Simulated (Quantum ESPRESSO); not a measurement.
# MnAu (Pm-3m) in Quantum ESPRESSO: convergence with wavefunction cutoff

Aim: find how far wavefunction cutoff must go before the results for MnAu settle, at r2SCAN. This setting moves, with any that are tied to it; all else stays.

Everything below comes from runs of Quantum ESPRESSO 7.5. Logs are shortened: lines on timing, memory, paths and dates and some standing lists are left out, and cuts for length are marked.

## Step 1: The crystal as given

It takes space group Pm-3m (No. 221, cubic). The conventional cell has a = 3.208 Å, b = 3.208 Å, c = 3.208 Å, α = 90.00°, β = 90.00°, γ = 90.00°. Au (site symmetry m-3m) is surrounded by 8 Mn at 2.78 Å. Mn (site symmetry m-3m) has 8 Au at 2.78 Å as nearest neighbours.

The cell comes from a database or a generator and needn't be the stable form of this composition.

## Step 2: With wavefunction cutoff 38 Ry

The input, pw.in:

```
&CONTROL
  calculation = 'scf'
  prefix = 'pwscf'
  outdir = './tmp'
  pseudo_dir = './pseudo'
  tprnfor = .true.
  disk_io = 'nowf'
/
&SYSTEM
  ibrav = 0
  nat = 2
  ntyp = 2
  ecutwfc = 38
  nbnd = 28
  input_dft = 'r2scan'
  occupations = 'smearing'
  smearing = 'gaussian'
  degauss = 0.00367493
  nspin = 2
  starting_magnetization(1) = 0
  starting_magnetization(2) = 0.2667
  nosym = .true.
/
&ELECTRONS
  conv_thr = 1d-08
  electron_maxstep = 120
  mixing_beta = 0.3
/
ATOMIC_SPECIES
Au   196.9666 Au.upf
Mn    54.9380 Mn.upf
CELL_PARAMETERS angstrom
   3.2077580700    0.0000000000    0.0000000000
   0.0000000000    3.2077580700    0.0000000000
   0.0000000000    0.0000000000    3.2077580700
ATOMIC_POSITIONS crystal
Au     0.0000000000    0.0000000000    0.0000000000
Mn     0.5000000000    0.5000000000    0.5000000000
K_POINTS automatic
4 4 4 0 0 0
```

Potentials or basis: PseudoDojo 0.5 SR PBE standard.

Run with:

```bash
$ OMP_NUM_THREADS=1 pw.x -in pw.in > pw.out
```

pw.out:

```text
This program is part of the open-source Quantum ESPRESSO suite
     for quantum simulation of materials; please cite
         "P. Giannozzi et al., J. Phys.:Condens. Matter 21 395502 (2009);
         "P. Giannozzi et al., J. Phys.:Condens. Matter 29 465901 (2017);
         "P. Giannozzi et al., J. Chem. Phys. 152 154105 (2020);
     in publications or presentations arising from this work. More details at

     IMPORTANT: XC functional enforced from input :
     Exchange-correlation= R2SCAN
                           (   0   0   0   0   0 497 498)
     Any further DFT definition will be discarded
     Please, verify this is what you really want

     Message from routine setup :
     BEWARE: nonlinear core correction is not consistent with meta-GGA

     G-vector sticks info
     --------------------
     sticks:   dense  smooth     PW     G-vecs:    dense   smooth      PW
     Sum         437     437    145                 7075     7075    1357

     Using Slab Decomposition

     bravais-lattice index     =            0
     lattice parameter (alat)  =       6.0618  a.u.
     unit-cell volume          =     222.7416 (a.u.)^3
     number of atoms/cell      =            2
     number of atomic types    =            2
     number of electrons       =        34.00
     number of Kohn-Sham states=           28
     kinetic-energy cutoff     =      38.0000  Ry
     charge density cutoff     =     152.0000  Ry
     scf convergence threshold =      1.0E-08
     mixing beta               =       0.3000
     number of iterations used =            8  plain     mixing
     Exchange-correlation= R2SCAN
                           (   0   0   0   0   0 497 498)

     celldm(1)=   6.061784  celldm(2)=   0.000000  celldm(3)=   0.000000
     celldm(4)=   0.000000  celldm(5)=   0.000000  celldm(6)=   0.000000

     crystal axes: (cart. coord. in units of alat)
               a(1) = (   1.000000   0.000000   0.000000 )
               a(2) = (   0.000000   1.000000   0.000000 )
               a(3) = (   0.000000   0.000000   1.000000 )

     reciprocal axes: (cart. coord. in units 2 pi/alat)
               b(1) = (  1.000000  0.000000  0.000000 )
[... 245 lines left out ...]

     End of self-consistent calculation

 ------ SPIN UP ------------

          k = 0.0000 0.0000 0.0000 (   895 PWs)   bands (ev):

   -86.2157 -71.7709 -39.0179 -39.0179 -39.0179 -38.7987 -38.7987 -38.7987
     8.2379  11.2054  11.2054  13.3037  13.3037  13.3037  15.4469  15.4469
    16.0568  16.0569  16.0569  24.1691  24.1691  24.1691  29.7470  32.7282
    32.7282  35.9070  35.9070  35.9070
[... 234 lines left out ...]
   -86.1548 -71.7568 -39.0556 -39.0556 -39.0166 -38.7569 -38.7569 -38.7441
    11.2012  12.0565  12.0565  12.2508  14.5654  14.5654  14.8086  15.0612
    15.7535  15.8532  20.3125  20.3125  21.4633  22.6452  27.5197  28.6622
    29.0189  29.0189  41.1377  41.1377

          k =-0.5000-0.5000-0.5000 (   912 PWs)   bands (ev):

   -86.2688 -71.7784 -39.0441 -39.0441 -39.0441 -38.8793 -38.8793 -38.8793
    11.7722  11.7722  11.7722  13.6305  13.6305  13.6305  14.8225  14.8225
    15.4955  15.4955  21.8933  22.7146  24.3562  24.3562  24.3562  24.8116
    24.8116  24.8116  46.1324  46.1349

 ------ SPIN DOWN ----------

          k = 0.0000 0.0000 0.0000 (   895 PWs)   bands (ev):

   -86.0019 -66.7343 -38.7677 -38.7677 -38.7677 -33.5598 -33.5598 -33.5598
     8.6133  11.7818  11.7818  13.9414  13.9414  13.9414  19.8551  19.8551
    20.6140  20.6140  20.6140  24.8497  24.8497  24.8497  31.8957  34.2469
    34.2469  36.2534  36.2534  36.2534
[... 234 lines left out ...]
   -85.9397 -66.7207 -38.8040 -38.8040 -38.7783 -33.5141 -33.5141 -33.4831
    11.6410  12.4687  12.4687  13.0834  15.0557  16.9151  17.1729  17.1729
    20.7982  21.4614  22.6489  22.6489  23.5512  24.9901  29.1014  29.5240
    30.1426  30.1426  41.7528  41.7529

          k =-0.5000-0.5000-0.5000 (   912 PWs)   bands (ev):

   -86.0538 -66.7410 -38.8072 -38.8072 -38.8072 -33.6381 -33.6381 -33.6381
    11.9891  11.9891  11.9891  15.0709  15.0709  16.8511  16.8511  16.8511
    21.0871  21.0871  21.8216  25.3516  26.1043  26.1043  26.1043  26.2253
    26.2253  26.2253  46.4161  46.4220

     the Fermi energy is    18.5699 ev

!    total energy              =    -473.63087489 Ry
     estimated scf accuracy    <          1.8E-09 Ry
     smearing contrib. (-TS)   =      -0.00019438 Ry
     internal energy E=F+TS    =    -473.63068051 Ry

     The total energy is F=E-TS. E is the sum of the following terms:
     one-electron contribution =    -176.16872928 Ry
     hartree contribution      =     101.13353237 Ry
     xc contribution           =     -48.90309159 Ry
     ewald contribution        =    -349.69239202 Ry

     total magnetization       =     4.53 Bohr mag/cell
     absolute magnetization    =     4.64 Bohr mag/cell

     convergence has been achieved in  14 iterations

     Forces acting on atoms (cartesian axes, Ry/au):

     atom    1 type  1   force =     0.00000000    0.00000001   -0.00000000
     atom    2 type  2   force =    -0.00000000   -0.00000001    0.00000000

     Total force =     0.000000     Total SCF correction =     0.000004
     SCF correction compared to forces is large: reduce conv_thr to get better values

=------------------------------------------------------------------------------=
   JOB DONE.
=------------------------------------------------------------------------------=
```

Run time: 59 s. Hardware: 1 thread of Arm Neoverse V2, shared host; peak memory 0.07 GiB.

The run converged, but runs of this kind are known to go wrong with this program or these potentials, so none of its numbers is taken as a property of the crystal.

Caveat: the k mesh is coarse (spacing up to 0.49 Å⁻¹), so the values aren't converged; a meta-GGA on potentials with a model core is unreliable.

## Step 3: With wavefunction cutoff 48 Ry

pw.in, as its differences from that of step 2:

```diff
@@ -12,3 +12,3 @@
   ntyp = 2
-  ecutwfc = 38
+  ecutwfc = 48
   nbnd = 28
```

Potentials or basis: PseudoDojo 0.5 SR PBE standard.

Run with:

```bash
$ OMP_NUM_THREADS=1 pw.x -in pw.in > pw.out
```

It took 2 min on 1 thread of Arm Neoverse V2, shared host; peak memory 0.09 GiB.

The run converged, but runs of this kind are known to go wrong with this program or these potentials, so none of its numbers is taken as a property of the crystal.

Caveat: the k mesh is coarse (spacing up to 0.49 Å⁻¹), so the values aren't converged; a meta-GGA on potentials with a model core is unreliable.

## Step 4: With wavefunction cutoff 58 Ry

pw.in, as its differences from that of step 3:

```diff
@@ -12,3 +12,3 @@
   ntyp = 2
-  ecutwfc = 48
+  ecutwfc = 58
   nbnd = 28
```

Run with:

```bash
$ OMP_NUM_THREADS=1 pw.x -in pw.in > pw.out
```

It took 2.4 min on 1 thread of Arm Neoverse V2, shared host; peak memory 0.11 GiB.

The run converged, but runs of this kind are known to go wrong with this program or these potentials, so none of its numbers is taken as a property of the crystal.

Caveat: the k mesh is coarse (spacing up to 0.49 Å⁻¹), so the values aren't converged; a meta-GGA on potentials with a model core is unreliable.

## Step 5: With wavefunction cutoff 67 Ry

pw.in, as its differences from that of step 4:

```diff
@@ -12,3 +12,3 @@
   ntyp = 2
-  ecutwfc = 58
+  ecutwfc = 67
   nbnd = 28
```

Run with:

```bash
$ OMP_NUM_THREADS=1 pw.x -in pw.in > pw.out
```

Wall time 1.8 min (1 thread of Arm Neoverse V2, shared host); peak memory 0.13 GiB.

The run converged, but runs of this kind are known to go wrong with this program or these potentials, so none of its numbers is taken as a property of the crystal.

Caveat: the k mesh is coarse (spacing up to 0.49 Å⁻¹), so the values aren't converged; a meta-GGA on potentials with a model core is unreliable.

## Step 6: With wavefunction cutoff 77 Ry

pw.in, as its differences from that of step 5:

```diff
@@ -12,3 +12,3 @@
   ntyp = 2
-  ecutwfc = 67
+  ecutwfc = 77
   nbnd = 28
```

Potentials or basis: PseudoDojo 0.5 SR PBE standard.

Run with:

```bash
$ OMP_NUM_THREADS=1 pw.x -in pw.in > pw.out
```

Wall time 3.6 min (1 thread of Arm Neoverse V2, shared host); peak memory 0.16 GiB.

The run converged, but runs of this kind are known to go wrong with this program or these potentials, so none of its numbers is taken as a property of the crystal.

Caveat: the k mesh is coarse (spacing up to 0.49 Å⁻¹), so the values aren't converged; a meta-GGA on potentials with a model core is unreliable.

## Step 7: With wavefunction cutoff 86 Ry

pw.in, as its differences from that of step 6:

```diff
@@ -12,3 +12,3 @@
   ntyp = 2
-  ecutwfc = 77
+  ecutwfc = 86
   nbnd = 28
```

Run with:

```bash
$ OMP_NUM_THREADS=1 pw.x -in pw.in > pw.out
```

It took 3.5 min on 1 thread of Arm Neoverse V2, shared host; peak memory 0.18 GiB.

The run converged, but runs of this kind are known to go wrong with this program or these potentials, so none of its numbers is taken as a property of the crystal.

Caveat: the k mesh is coarse (spacing up to 0.49 Å⁻¹), so the values aren't converged; a meta-GGA on potentials with a model core is unreliable.

## Step 8: With wavefunction cutoff 96 Ry

pw.in, as its differences from that of step 7:

```diff
@@ -12,3 +12,3 @@
   ntyp = 2
-  ecutwfc = 86
+  ecutwfc = 96
   nbnd = 28
```

Run with:

```bash
$ OMP_NUM_THREADS=1 pw.x -in pw.in > pw.out
```

It took 4.6 min on 1 thread of Arm Neoverse V2, shared host; peak memory 0.21 GiB.

The run converged, but runs of this kind are known to go wrong with this program or these potentials, so none of its numbers is taken as a property of the crystal.

Caveat: the k mesh is coarse (spacing up to 0.49 Å⁻¹), so the values aren't converged; a meta-GGA on potentials with a model core is unreliable.

## Step 9: With wavefunction cutoff 115 Ry

pw.in, as its differences from that of step 8:

```diff
@@ -12,3 +12,3 @@
   ntyp = 2
-  ecutwfc = 96
+  ecutwfc = 115
   nbnd = 28
```

Potentials or basis: PseudoDojo 0.5 SR PBE standard.

Run with:

```bash
$ OMP_NUM_THREADS=1 pw.x -in pw.in > pw.out
```

Wall time 7.3 min (1 thread of Arm Neoverse V2, shared host); peak memory 0.27 GiB.

The run converged, but runs of this kind are known to go wrong with this program or these potentials, so none of its numbers is taken as a property of the crystal.

Caveat: the k mesh is coarse (spacing up to 0.49 Å⁻¹), so the values aren't converged; a meta-GGA on potentials with a model core is unreliable.

## Step 10: With wavefunction cutoff 144 Ry

pw.in, as its differences from that of step 9:

```diff
@@ -12,3 +12,3 @@
   ntyp = 2
-  ecutwfc = 115
+  ecutwfc = 144
   nbnd = 28
```

Run with:

```bash
$ OMP_NUM_THREADS=1 pw.x -in pw.in > pw.out
```

Run time: 8.5 min. Hardware: 1 thread of Arm Neoverse V2, shared host; peak memory 0.37 GiB.

The run converged, but runs of this kind are known to go wrong with this program or these potentials, so none of its numbers is taken as a property of the crystal.

Caveat: the k mesh is coarse (spacing up to 0.49 Å⁻¹), so the values aren't converged; a meta-GGA on potentials with a model core is unreliable.

## Step 11: Result

```csv
wavefunction cutoff,"energy less the tightest run, at zero smearing (meV/atom)",absolute moment (μB),SCF cycles,CPU time (s),peak memory (GiB)
38 Ry,14198.22,4.64,14,59,0.07
48 Ry,4269.85,4.59,16,120,0.09
58 Ry,1055.82,4.66,17,140,0.11
67 Ry,209.11,4.67,16,110,0.13
77 Ry,20.85,4.67,15,220,0.16
86 Ry,0.45,4.67,14,210,0.18
96 Ry,4.24,4.67,14,270,0.21
115 Ry,1.61,4.67,14,440,0.27
144 Ry,0.00,4.67,14,510,0.37
```

Against the tightest run, the absolute moment stays within 0.02 μB from 58 Ry on. Not settled before the last step: the energy (to 1 meV/atom). The tightest run that finished is the yardstick and may itself not be fully converged.

Caveats: all runs use coarse meshes; a meta-GGA on potentials with a model core is unreliable.
